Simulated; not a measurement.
**NaH3SO5 — O-17 NMR of the central transition**

Cell: a computed structure from the Materials Project (it need not be an observed phase), atoms as given.

Space group Cc (No. 9); a = 7.9224, b = 7.9483, c = 8.0282 Å, β = 117.37°.

| site | Wyckoff | site symmetry | x | y | z |
| --- | --- | --- | --- | --- | --- |
| Na | 4a | 1 | 0.5171 | 0.9634 | 0.4932 |
| H3 | 4a | 1 | 0.6770 | 0.1974 | 0.7763 |
| H5 | 4a | 1 | 0.4639 | 0.2532 | 0.6809 |
| H7 | 4a | 1 | 0.1313 | 0.9597 | 0.0008 |
| S | 4a | 1 | 0.4998 | 0.6168 | 0.7493 |
| O11 | 4a | 1 | 0.8606 | 0.9831 | 0.6581 |
| O13 | 4a | 1 | 0.5886 | 0.6776 | 0.6339 |
| O15 | 4a | 1 | 0.1761 | 0.0330 | 0.9252 |
| O17 | 4a | 1 | 0.4287 | 0.7543 | 0.8208 |
| O19 | 4a | 1 | 0.5464 | 0.1549 | 0.7345 |

One atom of each set is listed; the run and its k-mesh use a cell of 20 atoms with edges of 5.61, 5.61, 8.03 Å.

All values are calculated (DFT, PBE, plane waves and PAW, scalar-relativistic, 420 eV cutoff, Γ-centred 5×5×4 k-points, Fermi–Dirac smearing 0.02 eV), not measured.

O-17 has I = 5/2 and Q = -25.58 mb (Pyykkö 2018); at 7.05 T its Larmor frequency is ν₀ = 40.7 MHz. Only the quadrupole interaction is simulated: positions count from each site's isotropic chemical shift, and J coupling is left out, as are shift anisotropy and dipolar coupling, which fast spinning averages.

(1) Simulate the second-order pattern (fast magic-angle spinning, Gaussian broadening 1 kHz) of site O15 (1 H at 1.02 Å, 1 S at 1.60 Å, angle 111°; also 1 Na at 2.50 Å).

Answers

(1) The calculation gives C_Q = -8.97 MHz and η = 0.97, so ν_Q = 1.35 MHz and the centre of gravity lies at -383 ppm (-15.6 kHz).

| offset (kHz) | height |
| --- | --- |
| -36.01 | 0 |
| -34.36 | 6 |
| -32.71 | 16 |
| -31.07 | 17 |
| -29.42 | 18 |
| -27.77 | 19 |
| -26.12 | 20 |
| -24.47 | 22 |
| -22.82 | 24 |
| -21.18 | 27 |
| -19.53 | 48 |
| -17.88 | 87 |
| -16.23 | 100 |
| -14.58 | 63 |
| -12.93 | 50 |
| -11.29 | 42 |
| -9.64 | 37 |
| -7.99 | 34 |
| -6.34 | 31 |
| -4.69 | 29 |
| -3.04 | 27 |
| -1.40 | 25 |
| 0.25 | 9 |
| 1.90 | 0 |

The largest force is 0.4 eV/Å, so the atoms aren't at the calculated equilibrium and relaxing them would move these values.

Cost: the run behind this (20 atoms in its input) took 70 s (wall time) on one thread of Arm Neoverse V1. Command: `dft run input.yaml --threads 1 --pin off --max-ram 2560MiB --backend cpu --events-out ev --progress --plain --runs-dir out`. The host was shared, and the program was a development build.
